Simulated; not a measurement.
# BP: from supercell energies to defect levels (P vacancy)

The calculation used DFT PBE, scalar-relativistic, plane waves, PAW. Run with 420 eV cutoff, 2×2×2 k-mesh, Gaussian smearing of 0.01 eV, collinear spin in charge 0, +2 alone.

Host crystal, relaxed:

```
B P
1.0
     3.19974    0.00000    0.00000
    -1.59987    2.77106    0.00000
     0.00000    0.00000    5.30562
B P
2 2
Direct
  0.66667 0.33333 0.50038
  0.33333 0.66667 0.00038
  0.66667 0.33333 0.87462
  0.33333 0.66667 0.37462
```

The P vacancy was set at (0.667, 0.333, 0.875) of the host cell, in a supercell of 48 sites (565 Å³), relaxed at fixed cell in each charge q. The host's Kohn–Sham gap is 1.08 eV and its static dielectric constant 9.2 (mean). For each charge: the supercell's free energy over the neutral one with q electrons exchanged at the valence band top, F(q) − F(0) + qE_v; the image-charge term; and the term that aligns the potential far from the defect with the host's.

| q | F(q) − F(0) + qE_v (eV) | image charge (eV) | alignment (eV) |
| --- | --- | --- | --- |
| +2 | 0.923 | 1.076 | -1.244 |
| +1 | -0.124 | 0.269 | -0.521 |
| 0 | 0.000 | 0.000 | 0.000 |

**Question.** Add the terms and find the levels between neighbouring charges, ε(q/q′) = [A(q′) − A(q)]/(q − q′), with and without the two corrections.

**Answer.** A(q): 0.754 eV for +2, -0.377 eV for +1, 0.000 eV for 0.
```json
{"level": "(+2/+1)", "corrected (eV over E_v)": "-1.13", "uncorrected (eV)": "-1.05"}
{"level": "(+1/0)", "corrected (eV over E_v)": "0.38", "uncorrected (eV)": "0.12"}
```

As a check, a point charge in a simple cubic cell of this volume has q²αe²/(2εL) = 0.268 q² eV (e² = 14.40 eV Å, α = 2.837, L = 8.26 Å); the shape of the real cell and the anisotropy of ε can change it somewhat. The term grows as q², so it pushes donor levels down and acceptor levels up. The program doubts the alignment for q = +2, +1, so levels beside it are uncertain by about that term.

**Question.** Which of these charges is lowest with the Fermi level at the valence band top, at mid-gap and at the conduction band bottom?

**Answer.** The line A(q) + qE_F that lies lowest gives the charge: +1 at E_F = 0.00 eV, 0 at E_F = 0.54 eV, 0 at E_F = 1.08 eV. (+2/+1) falls outside this Kohn–Sham gap, so the change of charge isn't reached within it; the real gap is usually wider and may hold a localised level, while a level that comes from a carrier in the host's bands only marks the band edge and moves with it. In charge +2 the cell has partly filled levels, from a carrier spread over the host's bands, a defect level that the small cell broadens into a band, or a degenerate defect level that the symmetric start can't split, so the levels beside it are doubtful. In charge +2 the extra carrier may sit in the host's bands, sampled away from their edge; a term of -1.13 eV would put the level beside it at that edge (it also undoes corrections that don't apply to a spread carrier) and isn't included above. Without the alignment that the program doubts, the level (+1/0) would lie at -0.14 eV, outside the gap, so these runs don't decide whether the defect changes charge there. Charges beyond those computed could lie lower near the band edges.

**Question.** The neutral defect forms at 5.79 eV with atoms taken from and returned to the elements. What are the formation energies at those three Fermi levels, and what share of sites would hold the defect at 1200 K with E_F at mid-gap, if the host still stood at that temperature?

**Answer.** E_f = E_f(0) + A(q) + qE_F = 5.42, 5.79, 5.79 eV. In the dilute limit the share is exp(−E_f/k_BT) = exp(−5.795/0.1034) = 4.6×10⁻²⁵, leaving out degeneracy and vibrational entropy. This is the P-rich limit; a poorer supply of P lowers E_f, in a binary host by up to its heat of formation per P atom. The small cell and the narrow Kohn–Sham gap leave errors of tenths of an eV or more, which change the share by orders of magnitude.

Cost: 6 of the runs behind this (inputs of 4 to 48 atoms) needed 0.82 to 60 s of wall time each (median 11 s), on 1 to 8 threads of Intel Xeon 6975P-C (Granite Rapids), where recorded. Of these: PBE single point (48 atoms), 4.1 s on 4 threads; PBE relaxation (3 runs, 47 atoms), 16 to 60 s each on 4 threads. Launch command of the longest: `dft run input.yaml --threads 4 --pin off --max-ram 8192MiB --backend cpu --events-out ev --progress --plain --runs-dir out`. The times give a sense of scale, and aren't a controlled comparison. Some machines were shared with other jobs. The program was a development build.
